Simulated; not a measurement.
## Ti: a jump of Ru

Computed with an electronic-structure code, DFT PBE, scalar-relativistic, plane waves, PAW. Settings: 420 eV cutoff, 4×4×4 k-mesh, shifted by half a step, Gaussian smearing of 0.10 eV, no spin polarisation.

In a supercell of 18 host sites, Ru trades places with a neighbouring Ti vacancy, moving 3.58 Å between the relaxed ends. Climbing-image nudged elastic band at fixed cell with images 0 (start) to 6 (end), the path measured over all atoms, converged to 0.05 eV/Å; the order of the saddle wasn't checked, and the small cell leaves errors of about a tenth of an eV.

Command:

```bash
dft run input.yaml --threads 4 --pin off --max-ram 8192MiB --backend cpu --events-out ev --progress --plain --runs-dir out
```

Input:

```yaml
crystal:
  lattice:
    - [-2.2897681512, 3.9659947755, -5.6643452928]
    - [4.5795363024, 0.0, -5.6643452928]
    - [-2.2897681512, -3.9659947755, -5.6643452928]
  atoms:
    - { symbol: Ru, position: [0.1445179008, 0.1445179008, 0.1445179008] }
    - { symbol: Ti, position: [-0.0040091482, -0.0040091482, -0.0040091482] }
    - { symbol: Ti, position: [0.8340045832, 0.8340045832, 0.8340045832] }
    - { symbol: Ti, position: [0.6669300383, 0.6669300383, 0.6669300383] }
    - { symbol: Ti, position: [0.5029224886, 0.5029224886, 0.5029224886] }
    - { symbol: Ti, position: [0.0844704411, 0.7608711325, 0.4160291279] }
    - { symbol: Ti, position: [0.9153418366, 0.5837786467, 0.2506592172] }
    - { symbol: Ti, position: [0.7608711325, 0.4160291279, 0.0844704411] }
    - { symbol: Ti, position: [0.5837786467, 0.2506592172, 0.9153418366] }
    - { symbol: Ti, position: [0.4160291279, 0.0844704411, 0.7608711325] }
    - { symbol: Ti, position: [0.2506592172, 0.9153418366, 0.5837786467] }
    - { symbol: Ti, position: [0.7608711325, 0.0844704411, 0.4160291279] }
    - { symbol: Ti, position: [0.5837786467, 0.9153418366, 0.2506592172] }
    - { symbol: Ti, position: [0.4160291279, 0.7608711325, 0.0844704411] }
    - { symbol: Ti, position: [0.2506592172, 0.5837786467, 0.9153418366] }
    - { symbol: Ti, position: [0.0844704411, 0.4160291279, 0.7608711325] }
    - { symbol: Ti, position: [0.9153418366, 0.2506592172, 0.5837786467] }
basis:
  ecutwfc: 420
  xc_grid: 2
kpoints:
  mp_grid: { grid: [4, 4, 4], shift: [0.5, 0.5, 0.5] }
hamiltonian:
  xc: pbe
scf:
  occupations: { method: gaussian, width: 0.1 }
output:
  forces: true
neb:
  images: 5
  f_tol: 0.05
  max_iterations: 70
  order_check: false
  final_atoms:
    - { symbol: Ru, position: [0.3554827994, 0.3554827994, 0.3554827994] }
    - { symbol: Ti, position: [-0.0029225497, -0.0029225497, -0.0029225497] }
    - { symbol: Ti, position: [0.833069883, 0.833069883, 0.833069883] }
    - { symbol: Ti, position: [0.665995391, 0.665995391, 0.665995391] }
    - { symbol: Ti, position: [0.5040091768, 0.5040091768, 0.5040091768] }
    - { symbol: Ti, position: [0.0839708189, 0.739128882, 0.4155295464] }
    - { symbol: Ti, position: [0.9162211924, 0.5846582123, 0.2493406645] }
    - { symbol: Ti, position: [0.739128882, 0.4155295464, 0.0839708189] }
    - { symbol: Ti, position: [0.5846582123, 0.2493406645, 0.9162211924] }
    - { symbol: Ti, position: [0.4155295464, 0.0839708189, 0.739128882] }
    - { symbol: Ti, position: [0.2493406645, 0.9162211924, 0.5846582123] }
    - { symbol: Ti, position: [0.739128882, 0.0839708189, 0.4155295464] }
    - { symbol: Ti, position: [0.5846582123, 0.9162211924, 0.2493406645] }
    - { symbol: Ti, position: [0.4155295464, 0.739128882, 0.0839708189] }
    - { symbol: Ti, position: [0.2493406645, 0.5846582123, 0.9162211924] }
    - { symbol: Ti, position: [0.0839708189, 0.4155295464, 0.739128882] }
    - { symbol: Ti, position: [0.9162211924, 0.2493406645, 0.5846582123] }
```

Course of the band:

```
iteration largest band force (eV/Å) climbing image energies over image 0 (eV)
        1                      0.681            none  0.000 0.210 0.851 1.526 0.851 0.210 0.000
        2                      0.422               3  0.000 0.147 0.764 1.480 0.764 0.147 0.000
        3                      0.067               3  0.000 0.115 0.749 1.454 0.749 0.115 0.000
        4                      0.020               3  0.000 0.114 0.747 1.453 0.747 0.114 0.000
```

Final band:

| image | path (Å) | E − E(0) (eV) | Ru x (Å) | Ru y (Å) | Ru z (Å) | force on Ru (eV/Å) |
| --- | --- | --- | --- | --- | --- | --- |
| 0 | 0.00 | 0.000 | 0.000 | 0.000 | -2.456 | 0.00 |
| 1 | 0.60 | 0.114 | 0.000 | 0.000 | -3.051 | 0.48 |
| 2 | 1.20 | 0.747 | 0.000 | 0.000 | -3.644 | 1.44 |
| 3 | 1.80 | 1.453 | 0.000 | 0.000 | -4.248 | 0.00 |
| 4 | 2.40 | 0.747 | 0.000 | 0.000 | -4.852 | 1.44 |
| 5 | 3.00 | 0.114 | 0.000 | 0.000 | -5.446 | 0.48 |
| 6 | 3.60 | 0.000 | 0.000 | 0.000 | -6.041 | 0.00 |

Barrier 1.45 eV. The run took 25 min on 4 threads of Arm Neoverse V1, on a shared host, peak memory 4.9 GiB.